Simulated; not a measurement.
VClO under changes of volume

One of the cells (16.445 Å³/atom); the others are scaled copies at fixed shape and fractional positions:

```xyz
6
Lattice="3.3000 0.0000 0.0000 0.0000 3.7800 0.0000 0.0000 0.0000 7.9100" Properties=species:S:1:pos:R:3 pbc="T T T"
V     1.6500    0.0000    7.0019
V     0.0000    1.8900    0.9081
Cl    0.0000    0.0000    5.3163
Cl    1.6500    1.8900    2.5937
O     0.0000    0.0000    0.3623
O     1.6500    1.8900    7.5477
```

```yaml
Program: an electronic-structure code
Functional: PBEsol
Potentials_or_basis: built-in PAW
Cutoff: "420 eV (not typed: the program's choice for these potentials)"
k_mesh: 8 × 7 × 4
Occupations: fermi-dirac, width 0.05 eV
Spin: collinear spin, ferromagnetic start
Starting_moments: "[2.0, 2.0, 0.0, 0.0, 0.0, 0.0] μB"
```

| volume (Å³/atom) | energy over the lowest point (meV/atom) | pressure (GPa) | largest force (eV/Å) |
| --- | --- | --- | --- |
| 15.458 | ? | ? | ? |
| 15.787 | 1.32 | 2.0 | 0.237 |
| 16.116 | 0.00 | -0.5 | 0.205 |
| 16.445 | 3.55 | -2.8 | 0.290 |
| 16.774 | 11.45 | -4.8 | 0.451 |
| 17.103 | 23.28 | -6.6 | 0.611 |
| 17.432 | 38.62 | -8.2 | 0.758 |

**Question.** What does the run at 15.458 Å³/atom give?

**Answer.** Energy over the lowest point 8.09 meV/atom; pressure 4.8 GPa; largest force 0.334 eV/Å.

Worked out: A Birch-Murnaghan fit of order 3 (a polynomial in V^(-2/3)) to the other rows has its minimum at 16.04 Å³/atom with B0 = V·E''(V) = 118 GPa and B' = 4.3 at fixed shape and positions, which overstates the stiffness. It gives 8.06 meV/atom at 15.458 Å³/atom, against the run's 8.09, and -dE/dV = 4.7 GPa, against 4.8.

Energies are extrapolated to zero smearing.

Caveats: the PAW data sets come from PBE, with cores solved anew for the run's functional, which leaves a small shift of forces and pressure.

Timing: 7 timed runs behind this (PBEsol single point; inputs of 6 atoms) took 24 to 36 s of wall time each (median 28 s), on one thread of Intel Xeon at 2.3 GHz. Launch command: `dft run input.yaml --threads 1 --pin off --max-ram 3584MiB --backend cpu --events-out ev --progress --plain --runs-dir out`. The hosts were shared, and the program was a development build.
